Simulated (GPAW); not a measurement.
# PdPt (R-3m) in GPAW: single point with PBE

Aim: the single point of PdPt with PBE.

Program: GPAW 26.7.0. These are calculated values, not measurements. Logs are shortened: lines on timing, memory, paths and dates and some standing lists are left out, and cuts for length are marked. The log counts tension as positive stress, the text compression.

### 1 The crystal as given

It takes space group R-3m (No. 166, trigonal). Conventional cell: a = 2.767 Å, b = 2.767 Å, c = 13.681 Å, α = 90.00°, β = 90.00°, γ = 120.00°. Pt (site symmetry -3m) is surrounded by 6 Pt at 2.77 Å and 6 Pd at 2.78 Å. Pd (site symmetry -3m) has 6 Pd at 2.77 Å and 6 Pt at 2.78 Å as nearest neighbours.

The cell comes from a database or a generator and needn't be the stable form of this composition.

### 2 Single point, PBE

File run.py:

```python
from ase import Atoms
from ase.dft.bandgap import bandgap
from ase.io import write
from ase.units import GPa
from gpaw import GPAW, PW

atoms = Atoms(['Pt', 'Pd'],
              cell=[[1.3834012978, 0.7987071117, 4.5603668681],
                    [-1.3834012978, 0.7987071117, 4.5603668681],
                    [0.0, -1.5974142234, 4.5603668681]],
              scaled_positions=[[0.5, 0.5, 0.5],
                                [0.0, 0.0, 0.0]],
              pbc=True)

calc = GPAW(mode=PW(400),
            xc='PBE',
            kpts={'size': (9, 9, 9), 'gamma': True},
            occupations={'name': 'fermi-dirac', 'width': 0.05},
            nbands=29,
            maxiter=120,
            txt='gpaw.txt')
atoms.calc = calc
energy = atoms.get_potential_energy()
forces = atoms.get_forces()
stress = atoms.get_stress()
calc.write('gs.gpw')
write('result.traj', atoms)
print(f'Energy: {energy:.6f} eV')
print('Forces (eV/A):')
print(forces.round(4))
print('Stress (GPa):', (stress / GPa).round(3))
print('Fermi level:', round(calc.get_fermi_level(), 4), 'eV')
print(f'Gap: {bandgap(calc)[0]:.4f} eV, direct: {bandgap(calc, direct=True)[0]:.4f} eV')
```

Potentials or basis: GPAW PAW data sets (gpaw-data 1.2.1), pw.

Launch:

```console
OMP_NUM_THREADS=1 python run.py
```

gpaw.txt:

```text
__  _  _
 | _ |_)|_||  |
 |__||  | ||/\| - 26.7.0

Input parameters:
  mode=PW(ecut=400.0),
  kpts=MonkhorstPack(size=(9, 9, 9), gamma=True),
  maxiter=120,
  nbands=29,
  occupations=Occupations(name='fermi-dirac', width=0.05),
  xc=XC(name='PBE')

Diagonalizing LCAO Hamiltonian
Converting LCAO to pw mode

       Pt

       Pd

Atoms  # Å, Bohr magnetons
|   | symbol |        x |        y |        z |    initial magnetic moments |
|---|--------|----------|----------|----------|-----------------------------|
| 0 |     Pt | 0.000000 | 0.000000 | 6.840550 | ( 0.0000,  0.0000,  0.0000) |
| 1 |     Pd | 0.000000 | 0.000000 | 0.000000 | ( 0.0000,  0.0000,  0.0000) |

Unit cell  # Å
| periodic |         x |         y |        z |  lengths |    angles |
|----------|-----------|-----------|----------|----------|-----------|
|      yes |  1.383401 |  0.798707 | 4.560367 | 4.832047 | 33.272803 |
|      yes | -1.383401 |  0.798707 | 4.560367 | 4.832047 | 33.272803 |
|      yes |  0.000000 | -1.597414 | 4.560367 | 4.832047 | 33.272803 |

Number of symmetries: 12
Symmetry operations  # r_c * U_cc + t_c -> r_c
|    | kind |            matrix            |
|----|------|------------------------------|
|  0 |  E   |  1, 0, 0,  0, 1, 0,  0, 0, 1 |
|  1 |  σ   |  1, 0, 0,  0, 0, 1,  0, 1, 0 |
|  2 |  σ   |  0, 1, 0,  1, 0, 0,  0, 0, 1 |
|  3 |  C3  |  0, 1, 0,  0, 0, 1,  1, 0, 0 |
|  4 |  C3  |  0, 0, 1,  1, 0, 0,  0, 1, 0 |
|  5 |  σ   |  0, 0, 1,  0, 1, 0,  1, 0, 0 |
|  6 |  C2  |  0, 0,-1,  0,-1, 0, -1, 0, 0 |
|  7 |  S6  |  0, 0,-1, -1, 0, 0,  0,-1, 0 |
|  8 |  S6  |  0,-1, 0,  0, 0,-1, -1, 0, 0 |
|  9 |  C2  |  0,-1, 0, -1, 0, 0,  0, 0,-1 |
| 10 |  C2  | -1, 0, 0,  0, 0,-1,  0,-1, 0 |
| 11 |  i   | -1, 0, 0,  0,-1, 0,  0, 0,-1 |

BZ-sampling:
  Number of BZ points: 729
  Number of IBZ points: 85

  Monkhorst-Pack size: [9, 9, 9]
  Monkhorst-Pack shift: [0, 0, 0]

K-points  # in reciprocal-cell coordinates
|     |                                coordinates |     weight |
|-----|--------------------------------------------|------------|
|   0 | (  0.00000000,   0.00000000,   0.00000000) | 0.00137174 |
|   1 | (  0.11111111,   0.00000000,  -0.11111111) | 0.00823045 |
|   2 | (  0.11111111,   0.00000000,   0.00000000) | 0.00823045 |
|   3 | (  0.11111111,   0.11111111,  -0.11111111) | 0.00823045 |
|   4 | (  0.11111111,   0.11111111,   0.00000000) | 0.00823045 |
|   5 | (  0.11111111,   0.11111111,   0.11111111) | 0.00274348 |
|   6 | (  0.22222222,  -0.11111111,  -0.11111111) | 0.00823045 |
|   7 | (  0.22222222,   0.00000000,  -0.22222222) | 0.00823045 |
|   8 | (  0.22222222,   0.00000000,  -0.11111111) | 0.01646091 |
|   9 | (  0.22222222,   0.00000000,   0.00000000) | 0.00823045 |
| ... |                                            |            |
|  84 | (  0.44444444,   0.44444444,   0.44444444) | 0.00274348 |

Plane wave coefficients: 567
Cutoff: 400.0 eV

Spin-components: 1 (collinear spins)
Bands:           29
Projectors:      12
Spin-degeneracy: 2
Datatype:        complex128

Parallelization:
  kpt:    1
  domain: 1
  band:   1

Density:
  Valence electrons: 32.0
  Components: 1
  Grid points: [24 24 24]
  Charge: 0.0  # |e|

Potential:
  Grid points: [24 24 24]

species:
  Pt:
    name:    Platinum
    Z:       78.0
    valence: 16
    core:    62
    charge:  0.0  # [|e|]
    compensation charges:
      type: gauss
      rc: 0.41  # [Å]
      lmax: 2
    cutoffs:
      filter: 2.26  # [Å]
      core: 2.26  # [Å]
    projectors
    | kind |    occ | energy [eV] | rcut [Å] |
    |------|--------|-------------|----------|
    |   6s |  1.000 |      -5.628 |    1.307 |
    |   5p |  6.000 |     -56.051 |    1.371 |
    |   6p |  0.000 |      -0.845 |    1.371 |
    |   5d |  9.000 |      -6.153 |    1.307 |
    |    s |        |      21.583 |    1.307 |
    |    d |        |      21.058 |    1.307 |

    Using partial waves for Pt as LCAO basis

  Pd:
    name:    Palladium
    Z:       46.0
    valence: 16
    core:    30
    charge:  0.0  # [|e|]
    compensation charges:
      type: gauss
      rc: 0.38  # [Å]
      lmax: 2
    cutoffs:
      filter: 2.38  # [Å]
      core: 2.28  # [Å]
    projectors
    | kind |    occ | energy [eV] | rcut [Å] |
    |------|--------|-------------|----------|
    |   5s |  0.000 |      -3.315 |    1.228 |
    |   4p |  6.000 |     -51.209 |    1.360 |
    |   5p |  0.000 |      -0.314 |    1.360 |
    |   4d | 10.000 |      -4.047 |    1.228 |
    |    s |        |      23.896 |    1.228 |
    |    d |        |      23.165 |    1.228 |

    Using partial waves for Pd as LCAO basis

Reference energy: -637602.853486  # eV

eigensolver:
  PPCG
  Converge bands: occupied
  niter=2

density mixing:
  MSR1-Mixer
  Pratt-step length: 0.05
  Maximum mixing coefficient: 0.75
  Old densities: 10
  SVD Regularization: 0.005
  Good broyden scale: 1.0
  Trust region scale: 1.0
  Backstep threshold: 4.0
  History deletion threshold: 6.0
  Fourier metric: weight=20.0, sigma=0.015

occupation numbers:
  Fermi-Dirac:
    width: 0.0500  # eV

poisson solver:
  ecut: 3200.0  # eV

xc functional:
  name: PBE with 2 nearest neighbor stencil

convergence criteria:
- Maximum [total energy] change in last 3 cyles: 0.0005 eV / valence electron
- Maximum integral of absolute [dens]ity change: 0.0001 electrons / valence electron
- Maximum integral of absolute [eigenst]ate change: 4e-08 eV^2 / valence electron
maximum number of iterations: 120

SCF iterations
|iter     | |      energy | eigst |  dens |
|---------|-|-------------|-------|-------|
|iter:   1| |  -12.814964 | -0.01 |       |
|iter:   2| |  -11.578834 | -2.34 | -1.00 |
|iter:   3| |  -10.644305 | -2.06 | -1.10 |
|iter:   4| |  -10.429973 | -2.21 | -1.38 |
|iter:   5| |  -10.342356 | -3.30 | -1.63 |
|iter:   6| |  -10.332473 | -4.03 | -2.16 |
|iter:   7| |  -10.330209c| -3.97 | -2.45 |
|iter:   8| |  -10.330247c| -5.24 | -2.84 |
|iter:   9| |  -10.330288c| -6.22 | -3.56 |
|iter:  10| |  -10.330295c| -7.63c| -4.36c|

Converged in 10 steps
Energy contributions relative to reference atoms: (reference = -637602.853486)

Energy contributions:
  Kinetic:          -8.928882
  Coulomb:           2.312290
  Zero:             -0.612011
  External:          0.000000
  Xc:               -3.087653
  Entropy:          -0.028077
  Spinorbit:         0.000000
  ----------------------------
  Free energy:     -10.344333
  Extrapolated:    -10.330295

dipole moment: (-0.000000, -0.000000, -40.563316)  # |e|*Ang

Fermi level: 10.566
Eigenvalues  # (at kpt = [0.000, 0.000, 0.000])
| band index |      eig [eV] | occ [0-2] |
|------------|---------------|-----------|
|          0 |       -42.021 |     2.000 |
|        ... |               |           |
|          9 |         7.082 |     2.000 |
|         10 |         7.346 |     2.000 |
|         11 |         7.600 |     2.000 |
|         12 |         7.600 |     2.000 |
|         13 |         9.191 |     2.000 |
|         14 |         9.191 |     2.000 |
[... 8 lines left out ...]
|         23 |        31.698 |     0.000 |
|         24 |        31.900 |     0.000 |
|        ... |               |           |
|         28 |        37.951 |     0.000 |

No gap
No difference between direct/indirect transitions

Forces  # eV/Ang
|       x |        y |       z |
|---------|----------|---------|
| 0.00000 | -0.00000 | 0.00000 |  # Pt   0
| 0.00000 |  0.00000 | 0.00000 |  # Pd   1

Stress tensor  # eV/Ang^3
|         x |         y |         z |
|-----------|-----------|-----------|
| -0.010792 | -0.000000 | -0.000000 |
|  0.000000 | -0.010792 |  0.000000 |
| -0.000000 |  0.000000 | -0.006349 |

# Writing to gs.gpw (mode='')
```

It took 55 s on 1 thread of Arm Neoverse V2, shared host; peak memory 0.21 GiB.

The run converged, but some of its settings lie outside the range that counts as converged, so its numbers aren't taken as properties of the crystal.

What came out:

- Free energy: -10.3443 eV
- Pressure: 1.5 GPa
- Band gap on the k mesh: none (metal or under the smearing width)

Caveat: the cutoff is short for stress and forces, so pressures can be off by a GPa or more; the program warned that so skewed a cell can give wrong results.
